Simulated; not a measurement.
# KIO$_{3}$: the gap against volume

KIO$_{3}$, R3m, a = 6.298 Å, c = 8.306 Å. The structure is a COD entry; whether it is the stable form wasn't checked. The program: PBE, PAW, 420 eV, Γ-centred 6×6×6 mesh on 5 atoms, Gaussian smearing 0.02 eV; no spin polarisation. Shape and atoms are relaxed at each volume; x = ln(V/V0) with V0 = 19.022 Å³/atom. The gap is read at the mesh points alone.

| x | gap y (eV) |
| --- | --- |
| -0.1278 | 2.016 |
| -0.0943 | 2.167 |
| -0.0619 | ? |
| -0.0305 | 2.452 |
| 0.0000 | 2.595 |
| 0.0296 | 2.725 |
| 0.0583 | 2.844 |
| 0.0953 | 2.994 |

Question: Fit a straight line to the other rows, give the volume deformation potential of the gap and its pressure coefficient, and predict the missing gap. B0 = 16.3 GPa.

Answer: Means x = -0.009914, y = 2.5419; Σ(Δx)² = 0.03882, ΣΔxΔy = 0.1714; the slope is their ratio. y = 2.5856 + 4.4152 x. The slope is the deformation potential a = dE_g/d ln V = 4.42 eV, and dE_g/dP = −a/B0 = -271 meV/GPa. At x = -0.0619 the fit asked for gives 2.312 eV. The run gave 2.311 eV, so the fit is 0.001 eV too high, within the rms miss on the fitted rows (0.007 eV).

Spin-orbit coupling is left out, which matters for the bands of heavy elements. Semilocal functionals give gaps under the measured ones; changes of the gap mostly carry over better.

Wall time of the runs with 5 atoms in the input, where recorded: PBE fixed-volume relaxation (7 runs), 38 to 44 s each; PBE cell relaxation, 64 s. They ran on one thread of Arm Neoverse V2. Launch command: `dft run input.yaml --threads 1 --pin off --max-ram 2560MiB --backend cpu --events-out ev --progress --plain --runs-dir out`. Each time covers all that its run computed. The hosts were shared, and the program was a development build.
